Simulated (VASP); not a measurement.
Here is a VASP 6.6.1 calculation.

INCAR

```
SYSTEM = Ti2O
PREC     = Accurate       ! precision mode
ENCUT    = 520            ! plane-wave cutoff, eV
EDIFF    = 1E-6           ! SCF threshold, eV
ISMEAR   = 0              ! smearing method
SIGMA    = 0.05           ! smearing width, eV
LREAL    = .FALSE.        ! projectors in reciprocal space
LASPH    = .TRUE.         ! aspherical terms in the spheres
NELM     = 100            ! most SCF steps
ALGO     = Normal         ! electronic algorithm
ISIF     = 2              ! what is computed and relaxed
LWAVE    = .FALSE.        ! write WAVECAR
LCHARG   = .FALSE.        ! write CHGCAR
GGA      = PE             ! functional
IVDW     = 21             ! dispersion correction
IBRION   = 2              ! ionic algorithm
NSW      = 60             ! ionic steps
EDIFFG   = -0.02          ! ionic threshold
```

File KPOINTS:

```
Automatic mesh
0
G
  10 10 6
  0 0 0
```

The input POSCAR:

```
Ti2O
1.0
    2.9517220000      0.0099840000      0.0050220000
   -1.4672150000      2.5093330000      0.0422180000
    0.0081070000      0.0833800000      4.6888040000
Ti O
2 1
Direct
    0.3333333333      0.6666666667      0.7212600000
    0.6666666667      0.3333333333      0.2787400000
    0.0000000000      0.0000000000      0.0000000000
```

Potentials or basis: VASP PAW PBE potentials, release 54 (Ti_sv, O).

Command:

```console
$ cat potpaw_PBE.54/Ti_sv/POTCAR potpaw_PBE.54/O/POTCAR > POTCAR
$ mpirun -np 1 vasp_std > vasp.out
```

Q: Predict the band gap on the k mesh.

A: None (metal or under the smearing width).

Q: Estimate the dispersion energy per atom.

A: -0.578 eV.

Q: Estimate the energy gained by relaxing.

A: 12.7 meV/atom.

Q: Estimate the Hirshfeld charges.

A: Ti +0.15; O -0.31 e.

Step by step:
```csv
step,energy change (eV),largest force (eV/Å),pressure (GPa)
1,0.0000,1.0961,2.18
2,-0.0375,0.0827,2.96
3,-0.0375,0.0829,2.97
4,-0.0379,0.0540,2.93
5,-0.0382,0.0048,2.90
```

Caveat: semilocal functionals often make such compounds metallic where correlation or magnetic order opens a gap, which also shifts bond lengths; pairwise dispersion overbinds metals, which lowers pressure and volume.

The VASP run behind this (3 atoms in its input) took 6.9 min (wall time) on one MPI rank of AMD EPYC 9R45 (Zen 5). The host was shared with other jobs.
